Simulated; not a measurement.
Relaxed bulk Si2Mo, space group I4/mmm (No. 139):

```xyz
3
Lattice="-1.6084 1.6084 3.9365 1.6084 -1.6084 3.9365 1.6084 1.6084 -3.9365" Properties=species:S:1:pos:R:3 pbc="T T T"
Si    0.0000    0.0000    2.6382
Si    0.0000    0.0000    5.2348
Mo    0.0000    0.0000    0.0000
```

Theory: DFT PBE, scalar-relativistic, plane waves, PAW. Cutoff 420 eV, k spacing 0.19 to 0.25 Å⁻¹, dipole correction; no spin polarisation.

Slabs with different planes and terminations (top/bottom plane) are cut from it in 1×1 cells and relaxed. Each holds whole formula units counted by Si and an excess Δn of Mo (negative: a deficit); ΔE is its energy over those formula units in the bulk and the excess in the standard state of Mo. The formation energy of Si2Mo is -1.482 eV a formula unit (uncorrected), so Δμ(Mo) runs from -1.482 eV to 0 if no other compound intervenes.

| slab | A (Å²) | Δn(Mo) | ΔE (eV) |
| --- | --- | --- | --- |
| (001) Mo/Mo, Si4Mo3 | 10.35 | +1.00 | 4.401 |
| (101) Si/Si, Si8Mo4 | 13.68 | 0 | 3.755 |
| (101) Mo/Si, Si8Mo4 | 13.68 | 0 | 5.394 |
| (001) Si/Si, Si6Mo2 | 10.35 | -1.00 | 4.568 |
| (001) Si/Si, Si6Mo3 | 10.35 | 0 | 2.986 |
| (101) Si/Si, Si8Mo3 | 13.68 | -1.00 | 5.535 |

(1) Work out each slab's surface energy at the Mo-rich and Mo-poor ends.

(2) Does the lowest surface change with the conditions?

Only the planes named were cut, so another facet can lie lower still. Reconstructions in larger cells weren't sought.

Results:

(1) γ = [ΔE − Δn·Δμ(Mo)]/(2A) × 16.02 J/m² per eV/Å², the mean of both faces:

```csv
slab,Mo-rich (J/m²),Mo-poor (J/m²)
"(001) Mo/Mo, Si4Mo3",3.41,4.55
"(101) Si/Si, Si8Mo4",2.20,2.20
"(101) Mo/Si, Si8Mo4",3.16,3.16
"(001) Si/Si, Si6Mo2",3.54,2.39
"(001) Si/Si, Si6Mo3",2.31,2.31
"(101) Si/Si, Si8Mo3",3.24,2.37
```

(2) No: among these slabs (101) Si/Si, Si8Mo4 is lowest at both ends, and since each γ is a straight line in Δμ, throughout the range.

The stoichiometric Si/Si terminations are the cheapest in both orientations, with (101) at 2.20 J/m² only slightly below (001) at 2.31 J/m². The (001) slab actually costs less energy per cell, so (101) wins because its cost is spread over a larger area. Exposing Mo is expensive, probably because it leaves strongly bonding Mo d states without their Si partners, whereas a Si outer layer keeps the metal covered. More Si doesn't help further: the Mo-deficient slabs approach the stoichiometric ones at the Mo-poor end, at 2.37 and 2.39 J/m², but don't cross them. This suggests that the additional Si is bound no better than in elemental Si, with which the surface is then in equilibrium.

At the other end, Mo-richer silicides such as Mo5Si3 are known to intervene, so the true window stops short of elemental Mo. That makes the Mo/Mo termination still less accessible and leaves the lowest surface unchanged. The narrow gap between the two best surfaces doesn't exclude (001) facets from the equilibrium crystal shape.

Cost: 17 of the runs behind this took 1.4 s to 18 min of wall time each (median 53 s), on one thread of various AMD EPYC, Arm Neoverse and Intel Xeon processors (where recorded). Among them: PBE single point (8 runs, 3 to 12 atoms), 7.5 s to 3.8 min each; PBE cell relaxation (3 atoms), 53 s; PBE relaxation (6 runs, 7 to 12 atoms), 29 s to 18 min each. Launch command of the longest: `dft run input.yaml --threads 1 --pin off --max-ram 2560MiB --backend cpu --events-out ev --progress --plain --runs-dir out`. This isn't a like-for-like benchmark. Some hosts were shared with other jobs. The program was a development build.
